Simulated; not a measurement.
AgPt: strain energy, fitted

AgPt, P-6m2, a = 2.804 Å, c = 4.837 Å. The structure is a Materials Project entry; whether it is the stable form wasn't checked. The program: PBE, PAW, 420 eV, Γ-centred 18×18×10 mesh on 2 atoms, Gaussian smearing 0.10 eV; no spin polarisation. Series: uniaxial strain along c, with a, b and atoms relaxed; x is the strain in per cent. y is the free energy over the unstrained cell, V0 = 16.475 Å³/atom.

| x (%) | y (meV/atom) |
| --- | --- |
| -4.5 | ? |
| -3.0 | 9.14 |
| -1.5 | 2.22 |
| 0.0 | 0.00 |
| 1.5 | 2.19 |
| 3.0 | 8.58 |
| 4.5 | 18.65 |

Question: Fit y = c2 x² + c3 x³ to the other rows, turn c2 into a modulus, and predict the missing energy.

Answer: Least squares on the rows shown. y = 0.97969 x² − 0.012627 x³. In eV per unit strain² c2 is 9.797; this is Young's modulus along the axis (E = ½ Y V0 ε²): 2 × 9.797 × 160.2 / (16.475) = 191 GPa. At x = -4.5 the fit asked for gives 20.99 meV/atom. The run gave 21.27 meV/atom, so the fit is 0.28 meV/atom too low, 1.3 % of the span of the series, against an rms of 0.05 meV/atom on the fitted rows. The row lies outside the fitted range. With a term in x⁴ added, a fit to the same known rows predicts 20.57 meV/atom, further off still.

Spin–orbit coupling is left out, which can shift energies with elements as heavy as these.

Wall-clock times with 2 atoms in the input, where recorded: PBE single point, 14 s; PBE cell relaxation (6 runs), 61 to 70 s each. They ran on one thread (processor not recorded). Each time covers all that its run computed. The program was a development build.
